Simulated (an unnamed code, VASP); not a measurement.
GeSe in VASP and in the unnamed code

```xyz
2
Lattice="0.0000 2.8085 2.8085 2.8085 0.0000 2.8085 2.8085 2.8085 0.0000" Properties=species:S:1:pos:R:3 pbc="T T T"
Se    2.8085    2.8085    2.8085
Ge    0.0000    0.0000    0.0000
```

Measurements of this composition are mostly on another form, of space group No. 62.

Alike in both runs: functional LDA; k mesh 8 × 8 × 8; occupations fermi-dirac, width 0.05 eV; collinear spin.

|  | VASP | unnamed code |
| --- | --- | --- |
| version | VASP 6.6.1 | unnamed code |
| potentials or method | VASP PAW LDA potentials, release 64 (Se, Ge_d), cutoff 520 eV | all-electron PAW datasets made for the crystal |
| task | single point | band structure |

|  | VASP | unnamed code | unnamed code less VASP |
| --- | --- | --- | --- |
| gap on the k mesh at the Fermi level (eV) | 0.17 | 0.16 | -0.010 |
| least direct gap on the mesh (eV) | 0.17 | 0.16 | -0.010 |
| pressure (GPa) | -3.3 | -3.4 | -0.14 |
| net moment per atom (μB) | 0.00 | 0.00 | 0.000 |

The unnamed code ran all-electron here, so the differences hold the error of VASP's frozen core and of both bases.

Caveats: the starting moments weren't kept (unnamed code). A k mesh can miss the band edges.

How long it took:

- unnamed code: 17 s of wall time on 1 thread of an Intel Xeon 6975P-C (Granite Rapids), started by `dft run input.yaml --threads 1 --pin off --max-ram 2560MiB --backend cpu --events-out ev --progress --plain --runs-dir out`.

Each time is that of a single run on a shared host, so it is rough. A run may also have computed things that aren't shown. The unnamed code was a development build.
